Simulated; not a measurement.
The cell is the one relaxed in the Materials Project (mp-1179013), not relaxed further here; entries there can be hypothetical.

An input for TiNi: DFT, r2SCAN, all-electron PAW with datasets made for the crystal, scalar-relativistic.

Command: `dft run input.yaml --threads 1 --pin off --max-ram 4096MiB --backend cpu --events-out ev --progress --plain --runs-dir out` The run took 5.4 min on 1 thread of Arm Neoverse V2, with other jobs on the host, peak memory 2.7 GiB.

```yaml
crystal:
  lattice:
    - [2.799886, 0.0, 0.0]
    - [-0.001309, 4.1710899291, 0.0]
    - [-0.451859, -0.0090649934, 4.6490631623]
  atoms:
    - { symbol: Ti, position: [0.435392, 0.250447, 0.711678] }
    - { symbol: Ti, position: [0.564608, 0.749553, 0.288322] }
    - { symbol: Ni, position: [0.979041, 0.75054, 0.821953] }
    - { symbol: Ni, position: [0.020959, 0.24946, 0.178047] }
kpoints:
  mp_grid: { grid: [12, 8, 7] }
  band_path:
    path:
      - [0.0, 0.0, 0.0]
      - [0.0, -0.5, 0.0]
      - [-0.5, 0.0, 0.0]
      - [0.0, 0.0, 0.0]
      - [0.0, 0.0, -0.5]
      - [0.5, 0.5, -0.5]
      - [0.0, 0.0, 0.0]
      - [0.5, 0.0, -0.5]
      - [0.0, 0.5, -0.5]
    npoints: 8
scf:
  occupations: { method: fermi_dirac, width: 0.05 }
hamiltonian:
  xc: r2scan
  pseudopotentials: { kind: all_electron, datasets: crystal }
output:
  forces: true
  stress: true
  eigenvalues: true
  efg: { contact_densities: true }
```

Set-up and iterations as logged by the program (the results part is left out, to be predicted):

```
hamiltonian.pseudopotentials.datasets: crystal makes datasets for this crystal and solves the spheres of its atoms anew in each pass: cutoff 300.0 eV, the density's 2100.0 eV; for an error of 0.50 meV an atom under PBE, 2.0 meV for the cell; an energy difference from a run of another recipe may be off by several times the error for the cell, under r2SCAN by more, where some 0.1 meV an atom stays at smaller errors; Ti in spheres of 1.249 Å, 12 of its electrons in bands; Ni in spheres of 1.270 Å, 18 of its electrons in bands
band count auto-derived: 41 (N_el = 60.0; filled up to band 30; 36 by the electrons, moments and atoms)
Engine: dft
Pseudopotentials: kind: all_electron
Pseudopotential: Ti, paw, valence charge 12, recommended cutoff 300 eV (normal), Koelling and Harmon's equation, gaussian nucleus
Pseudopotential: Ni, paw, valence charge 18, recommended cutoff 300 eV (normal), Koelling and Harmon's equation, gaussian nucleus
Functional definition: r2SCAN
  parameter k0 = 0.174
  parameter k1 = 0.065
  parameter a1 = 4.9479
  exchange = r2scan_x(k0 = k0, k1 = k1, a1 = a1)
  correlation = r2scan_c
Crystal: 4 atoms, lattice volume = 54.294 Å³
Basis set: ecut = 300 eV, 631 PW (Γ), exchange–correlation on 72×96×108 points (27 copies of the dense FFT grid, shifted against one another)
Bands: 41, of which v1, the nominal top of the filled ones, is band 30 counted from 1 (29 counted from 0)
Symmetry: 2 space group operations
Space group: P-1 (ITA 2), of the structure as read, at distance tolerance 3.8e-5 Å
k-points: 338 of 672
Non-local potential: Ti, projectors of the file, l = 0: 2, l = 1: 2, l = 2: 2
Non-local potential: Ni, projectors of the file, l = 0: 3, l = 1: 3, l = 2: 2
PAW form: soft (Blöchl's): semilocal exchange-correlation on the pseudo side does not see the compensation charge
PAW one-centre angular grid: Ti, 590 points (default); XC on its mesh's 1919 points in the sphere
PAW one-centre angular grid: Ni, 590 points (default); XC on its mesh's 1907 points in the sphere
Initial density: superposition of atomic densities (neutral atoms: chi_scale 0, normalization atom)
Initial wavefunctions: pseudopotential atomic-orbital guess
Functional: x = r2scan, c = r2scan; τ floored in thin density (d = 2e-4 eV/Å³)
iter 1 solved again at ethr=6.37e-2 eV; its pass at ethr=1.00e-1 eV (dr2=3.82e1 eV) is discarded
SCF iter   1: F=—  HF=-129262.234041 eV  |F-HF|=—  |Δ(HF+E_count)|=         —  Δρ=2.65e-1  dr2=3.88e1  dr2_τ=7.59e-2  ethr=6.37e-2  ⟨swp⟩=2.0  Hψ=70101  notcnv=0
SCF iter   2: F=—  HF=-129277.131048 eV  |F-HF|=—  |Δ(HF+E_count)|=    1.49e1  Δρ=3.06e-1  dr2=6.26e1  dr2_τ=2.82e-1  ethr=6.37e-2  ⟨swp⟩=3.1  Hψ=34410  notcnv=0  recentre
iter 3 solved again at ethr=3.66e-3 eV; its pass at ethr=6.37e-2 eV (dr2=2.19e0 eV) is discarded
SCF iter   3: F=—  HF=-129258.662134 eV  |F-HF|=—  |Δ(HF+E_count)|=    1.85e1  Δρ=6.42e-2  dr2=2.20e0  dr2_τ=9.06e-3  ethr=3.66e-3  ⟨swp⟩=2.1  Hψ=60817  notcnv=0  defer=1
SCF iter   4: F=—  HF=-129258.357413 eV  |F-HF|=—  |Δ(HF+E_count)|=   3.05e-1  Δρ=8.62e-2  dr2=4.61e0  dr2_τ=3.75e-2  ethr=3.66e-3  ⟨swp⟩=3.8  Hψ=33371  notcnv=0  defer=4
SCF iter   5: F=—  HF=-129258.085643 eV  |F-HF|=—  |Δ(HF+E_count)|=   2.72e-1  Δρ=2.19e-2  dr2=2.70e-1  dr2_τ=5.91e-4  ethr=3.66e-3  ⟨swp⟩=2.0  Hψ=27716  notcnv=0
SCF iter   6: F=—  HF=-129258.137327 eV  |F-HF|=—  |Δ(HF+E_count)|=   5.17e-2  Δρ=7.63e-3  dr2=2.46e-2  dr2_τ=4.11e-5  ethr=4.50e-4  ⟨swp⟩=2.3  Hψ=32482  notcnv=0  defer=6
SCF iter   7: F=—  HF=-129258.157829 eV  |F-HF|=—  |Δ(HF+E_count)|=   2.05e-2  Δρ=4.05e-3  dr2=1.35e-2  dr2_τ=7.34e-5  ethr=4.09e-5  ⟨swp⟩=3.1  Hψ=30116  notcnv=0  defer=20
SCF iter   8: F=—  HF=-129258.167028 eV  |F-HF|=—  |Δ(HF+E_count)|=   9.20e-3  Δρ=2.24e-3  dr2=3.96e-3  dr2_τ=5.86e-5  ethr=2.26e-5  ⟨swp⟩=2.1  Hψ=29767  notcnv=0  defer=26
SCF iter   9: F=—  HF=-129258.166921 eV  |F-HF|=—  |Δ(HF+E_count)|=   1.07e-4  Δρ=4.30e-4  dr2=1.36e-4  dr2_τ=2.01e-7  ethr=6.60e-6  ⟨swp⟩=2.1  Hψ=24465  notcnv=0  defer=11
SCF iter  10: F=—  HF=-129258.166997 eV  |F-HF|=—  |Δ(HF+E_count)|=   7.57e-5  Δρ=9.12e-4  dr2=6.59e-4  dr2_τ=1.85e-6  ethr=2.26e-7  ⟨swp⟩=3.0  Hψ=35182  notcnv=0  defer=9
SCF iter  11: F=—  HF=-129258.166959 eV  |F-HF|=—  |Δ(HF+E_count)|=   3.76e-5  Δρ=4.16e-4  dr2=1.44e-4  dr2_τ=3.12e-7  ethr=2.26e-7  ⟨swp⟩=2.0  Hψ=24396  notcnv=0  defer=7
SCF iter  12: F=—  HF=-129258.166948 eV  |F-HF|=—  |Δ(HF+E_count)|=   1.07e-5  Δρ=5.44e-5  dr2=2.29e-6  dr2_τ=2.11e-9  ethr=2.26e-7  ⟨swp⟩=2.1  Hψ=24401  notcnv=0  defer=7
SCF iter  13: F=—  HF=-129258.166949 eV  |F-HF|=—  |Δ(HF+E_count)|=   5.01e-7  Δρ=7.13e-5  dr2=2.88e-6  dr2_τ=5.59e-9  ethr=3.81e-9  ⟨swp⟩=3.0  Hψ=29337  notcnv=0  defer=3
SCF iter  14: F=—  HF=-129258.166949 eV  |F-HF|=—  |Δ(HF+E_count)|=   1.74e-7  Δρ=1.40e-5  dr2=1.78e-7  dr2_τ=1.45e-10  ethr=3.81e-9  ⟨swp⟩=2.3  Hψ=24517  notcnv=0  defer=1
SCF iter  15: F=-129258.166949 eV  HF=-129258.166949 eV  |F-HF|=6.90e-9  |Δ(HF+E_count)|=   1.15e-8  Δρ=3.62e-6  dr2=1.43e-8  dr2_τ=1.15e-10  ethr=2.97e-10  ⟨swp⟩=3.0  Hψ=26113  notcnv=0
```

Spin polarisation is left out, and whether a magnetic state lies lower isn't shown here.

Q: What pressure will this run report?

A: -3.76 GPa (positive in compression).

Q: How large will the largest force be?

A: 0.309 eV/Å.

Q: Is there a band gap?

A: none: bands cross the Fermi level, a metal.
